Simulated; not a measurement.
# AlPt: the cost of one run

Method: DFT PBE, scalar-relativistic, plane waves, PAW.

### Step 1. Starting point

It takes space group Pm-3m (No. 221, cubic). Conventional cell: a = 3.224 Å, b = 3.224 Å, c = 3.224 Å, α = 90.00°, β = 90.00°, γ = 90.00°. Al (site symmetry m-3m) has 8 Au at 2.79 Å as nearest neighbours. Au (site symmetry m-3m) has 8 Al at 2.79 Å as nearest neighbours.

Structure file:

```cif
data_structure
_symmetry_space_group_name_H-M 'Pm-3m'
_symmetry_Int_Tables_number 221
_cell_length_a 3.2239
_cell_length_b 3.2239
_cell_length_c 3.2239
_cell_angle_alpha 90.000
_cell_angle_beta 90.000
_cell_angle_gamma 90.000
_cell_volume 33.51
loop_
_atom_site_label
_atom_site_type_symbol
_atom_site_symmetry_multiplicity
_atom_site_Wyckoff_symbol
_atom_site_fract_x
_atom_site_fract_y
_atom_site_fract_z
_atom_site_occupancy
Al1 Al 1 b 0.50000 0.50000 0.50000 1
Au1 Au 1 a 0.00000 0.00000 0.00000 1
```

The structure comes from the Materials Project (structure only).

### Step 2. One element swapped, cell strained: Au → Pt, first probe

Against the listed cell: Pt takes all sites of Au, and lengths are scaled by 1.000 as a first guess of the size; strain xx, yy, zz, yz, xz, xy = -1.3, -1.3, -1.3, +0.0, +0.0, +0.0 %.

File input.yaml:

```yaml
crystal:
  lattice:
    - [3.1832236125, 0.0, 0.0]
    - [0.0, 3.1832236125, 0.0]
    - [0.0, 0.0, 3.1832236125]
  atoms:
    - { symbol: Al, position: [0.0, 0.0, 0.0] }
    - { symbol: Pt, position: [0.5, 0.5, 0.5] }
basis:
  ecutwfc: 420
kpoints:
  mp_grid: { grid: [6, 6, 6] }
hamiltonian:
  xc: pbe
scf:
  occupations: { method: gaussian, width: 0.1 }
output:
  forces: true
  stress: true
  eigenvalues: true
```

Command:

```console
$ dft run input.yaml --threads 1 --pin off --max-ram 1331MiB --backend cpu --events-out ev --progress --plain --runs-dir out
```

Q: Estimate wall time and peak memory on 1 thread of an x86-64 CPU, shared host.

About 1.6 s, with a peak of 0.33 GiB.
